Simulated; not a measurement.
**NbRu under pressure**

Theory: DFT PBEsol, scalar-relativistic, plane waves, PAW. Settings: 420 eV plane-wave cutoff, Γ-centred 14×14×14 mesh, Fermi-Dirac smearing of 0.15 eV. No spin polarisation. Phonons by linear response, acoustic sum rule imposed.

Relaxed structure:
```
Nb Ru
1.0
     3.14216    0.00000    0.00000
     0.00000    3.14216    0.00000
     0.00000    0.00000    3.14216
Nb Ru
1 1
Direct
  0.00000 0.00000 0.00000
  0.50000 0.50000 0.50000
```

In a metal, frequencies and elastic constants depend on the k mesh and the smearing, soft modes and shear constants most.

The cell is relaxed again at 3 and 10 GPa. How do volume, gap and optical modes at Γ (cm⁻¹, counted from the lowest optical one; a degenerate one stands once) change?

## Answers

```tsv
	0 GPa	3 GPa	10 GPa
V/V0	1.000	0.988	0.964
gap (eV)	0.00	0.00	0.00
mode 1	138	145	158
```

Cost: 3 timed runs behind this (PBEsol phonon) took 45 to 48 s of wall time each, on one thread of Arm Neoverse V1. The hosts were shared, so the times are rough. The program was a development build.
